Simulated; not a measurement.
TiO2 with carbon replacing Ti, one structure, two calculations

Cell: a supercell of TiO2 (space group Pbcn) built from a Materials Project structure (computed, not necessarily an observed phase), with the ions relaxed around the defect (PBE).

```cif
data_Ti15CO32
_symmetry_space_group_name_H-M 'C2'
_symmetry_Int_Tables_number 5
_cell_length_a 13.3806
_cell_length_b 11.0392
_cell_length_c 9.0907
_cell_angle_alpha 90.000
_cell_angle_beta 132.796
_cell_angle_gamma 90.000
loop_
_atom_site_label
_atom_site_type_symbol
_atom_site_symmetry_multiplicity
_atom_site_Wyckoff_symbol
_atom_site_fract_x
_atom_site_fract_y
_atom_site_fract_z
C C 2 a 0.5000 0.2939 0.0000
Ti2 Ti 2 b 0.0000 0.2169 0.5000
Ti3 Ti 2 a 0.5000 0.6911 0.0000
Ti4 Ti 2 b 0.5000 0.2115 0.5000
Ti5 Ti 4 c 0.2514 0.2849 0.0007
Ti6 Ti 4 c 0.2670 0.7910 0.5330
Ti9 Ti 4 c 0.2658 0.0506 0.7618
Ti11 Ti 4 c 0.2479 0.5337 0.7469
Ti13 Ti 4 c 0.4912 0.9631 0.2397
Ti14 Ti 4 c 0.0062 0.9680 0.7372
O17 O 4 c 0.1653 0.1852 0.5475
O18 O 4 c 0.6797 0.1786 0.0578
O19 O 4 c 0.6652 0.1843 0.5500
O20 O 4 c 0.6648 0.6810 0.0520
O21 O 4 c 0.5677 0.2999 0.1733
O22 O 4 c 0.0849 0.3170 0.7210
O23 O 4 c 0.5796 0.8112 0.2115
O24 O 4 c 0.5805 0.3165 0.7190
O33 O 4 c 0.4113 0.0575 0.7858
O34 O 4 c 0.4173 0.5693 0.3090
O35 O 4 c 0.9152 0.0591 0.8002
O36 O 4 c 0.4153 0.0675 0.3027
O37 O 4 c 0.3344 0.9342 0.9665
O38 O 4 c 0.8372 0.9295 0.4804
O39 O 4 c 0.3359 0.4328 0.9716
O40 O 4 c 0.3323 0.9285 0.4663
```

One atom of each set is listed; the run and its k-mesh use a cell of 48 atoms with edges of 8.67, 8.67, 8.67 Å.

First run. Method: Kohn–Sham DFT, PBE, plane waves and PAW, scalar-relativistic, 420 eV cutoff, Γ-centred 3×3×3 k-points, Fermi–Dirac smearing 0.01 eV.

```json
{"site": "C", "V_zz (10²¹ V/m²)": "-3.02", "η": "0.03"}
{"site": "Ti2", "V_zz (10²¹ V/m²)": "-3.16", "η": "0.61"}
{"site": "Ti6", "V_zz (10²¹ V/m²)": "6.61", "η": "0.57"}
{"site": "O18", "V_zz (10²¹ V/m²)": "1.81", "η": "0.27"}
{"site": "O20", "V_zz (10²¹ V/m²)": "-2.61", "η": "0.93"}
{"site": "O21", "V_zz (10²¹ V/m²)": "9.06", "η": "0.12"}
{"site": "O23", "V_zz (10²¹ V/m²)": "-2.66", "η": "0.78"}
{"site": "O33", "V_zz (10²¹ V/m²)": "1.10", "η": "0.74"}
{"site": "O35", "V_zz (10²¹ V/m²)": "-2.75", "η": "0.97"}
{"site": "O36", "V_zz (10²¹ V/m²)": "-2.84", "η": "0.56"}
{"site": "O37", "V_zz (10²¹ V/m²)": "-2.60", "η": "0.72"}
{"site": "O38", "V_zz (10²¹ V/m²)": "-3.66", "η": "0.76"}
{"site": "O39", "V_zz (10²¹ V/m²)": "-2.96", "η": "0.47"}
{"site": "O40", "V_zz (10²¹ V/m²)": "-3.59", "η": "0.10"}
```

Second run. The same atoms and settings, except that the functional is r2SCAN and the cutoff is 500 eV.

(1) Given the first result, estimate the second.

Results:

(1) 

| site | V_zz | η | change of V_zz |
| --- | --- | --- | --- |
| C | -3.67 | 0.03 | -0.65 |
| Ti2 | -3.09 | 0.60 | +0.07 |
| Ti6 | 6.64 | 0.55 | +0.03 |
| O18 | 2.04 | 0.32 | +0.23 |
| O20 | -2.81 | 0.89 | -0.20 |
| O21 | 9.75 | 0.12 | +0.69 |
| O23 | -2.94 | 0.61 | -0.28 |
| O33 | 1.29 | 0.53 | +0.19 |
| O35 | -3.02 | 0.88 | -0.27 |
| O36 | -3.08 | 0.53 | -0.24 |
| O37 | -2.86 | 0.69 | -0.26 |
| O38 | -4.06 | 0.68 | -0.40 |
| O39 | -3.14 | 0.51 | -0.18 |
| O40 | -3.90 | 0.12 | -0.31 |

The largest change of V_zz is on O21, from 9.06 to 9.75. In per cent, |V_zz| changes by +22 on C, -2 to 0 on Ti, +6 to +18 on O (all sites that start above 0.5). Where |V_zz| stays above 0.1, η moves most on O33, from 0.74 to 0.53. The table leaves out 12 of the 26 sites, with |V_zz| up to 4.88; their tensors move by 0.29 at most along any direction. The statements above cover all sites.

The defect repeats with the cell of 48 atoms, so it feels its images: sites between two images don't show the values beside a lone defect, and zeros or small values of η there can come from the images' arrangement. O and Ti carry a gradient in the pure host already, so the values there aren't the defect's effect alone. The relaxation keeps the site symmetry 2 of the start, so the impurity can move only along its axis; a start off the site could end lower.
For the first run: The cell keeps the host's lattice, where the PBE pressure is 7 GPa.

Of two timed runs behind this (inputs of 48 atoms), the shorter needed 52 s of wall time and the longer 4 min, on 4 threads of AMD EPYC 9R45 (Zen 5). Launch command: `dft run input.yaml --threads 4 --pin off --max-ram 8192MiB --backend cpu --events-out ev --progress --plain --runs-dir out`. The machines were shared, and the program was a development build.
